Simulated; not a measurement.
Runs of the program on I. It takes space group Cmce (No. 64, orthorhombic). Conventional cell: a = 7.270 Å, b = 4.790 Å, c = 9.793 Å, α = 90.00°, β = 90.00°, γ = 90.00°. I (site symmetry m) has 1 I at 2.68 Å as nearest neighbours.

```tsv
task	level	spin	cell	k mesh	cutoff (eV)	points for each segment of the path	gap on the mesh (eV)	pressure (GPa)	relaxed volume (Å³/atom)	largest force (eV/Å)
relaxation of cell and atoms	revPBE	off	relaxed	7 × 7 × 3	420	-	1.18	0.0	72.09	-
band structure	r2SCAN	off	as given	7 × 7 × 3	500	14	1.58	1.2	-	0.64
band structure	r2SCAN50	off	as given	4 × 4 × 2	500	4	4.53	0.1	-	0.27
relaxation of cell and atoms	BLYP	off	relaxed	7 × 7 × 3	420	-	(a)	0.0	(c)	-
band structure	r2SCAN	SOC, no magnetisation	as given	5 × 5 × 3	500	14	1.36	(d)	-	(b)
```

Alike in all rows: potentials or basis built-in PAW; smearing fermi-dirac 0.05 eV.

Problem. Fill in the values left out.

Solution. (a) 1.06; (b) 0.77; (c) 79.82; (d) 1.5.

Caveats: the PAW data sets come from PBE, with cores solved anew for the run's functional, which leaves a small shift of forces and pressure; spin-orbit coupling is left out, which moves the levels of the heavy elements (some runs); the volume moved by over 15 % (some runs); odd divisions of the mesh miss points on the zone boundary, where band edges often lie, so the gap on the mesh can be too wide (some runs); the plane-wave basis is chosen anew once the cell has moved, so the energies of steps on either side of that aren't comparable (some runs); the k mesh misses the band edges, so the gap on the mesh is wider than the one along the path (some runs); the volume moved by +69 % from the deposited cell, more than functionals usually miss (some runs).

A k mesh can miss the band edges, and rows without SOC leave out spin-orbit coupling on I.

Runs at the PBE level aren't shown here.

Wall time of the runs with 4 atoms in the input: r2SCAN band structure, 13 s; revPBE cell relaxation, 61 s; BLYP cell relaxation, 70 s; r2SCAN band structure with spin-orbit coupling, 3 min; r2SCAN50 band structure, 15 min. They ran on 2 threads of AMD EPYC 9R45 (Zen 5) or Intel Xeon Platinum 8259CL (Skylake/Cascade Lake). Launch command: `dft run input.yaml --threads 2 --pin off --max-ram 5632MiB --backend cpu --events-out ev --progress --plain --runs-dir out`. This isn't a like-for-like benchmark. The hosts were shared with other jobs. The program was a development build.
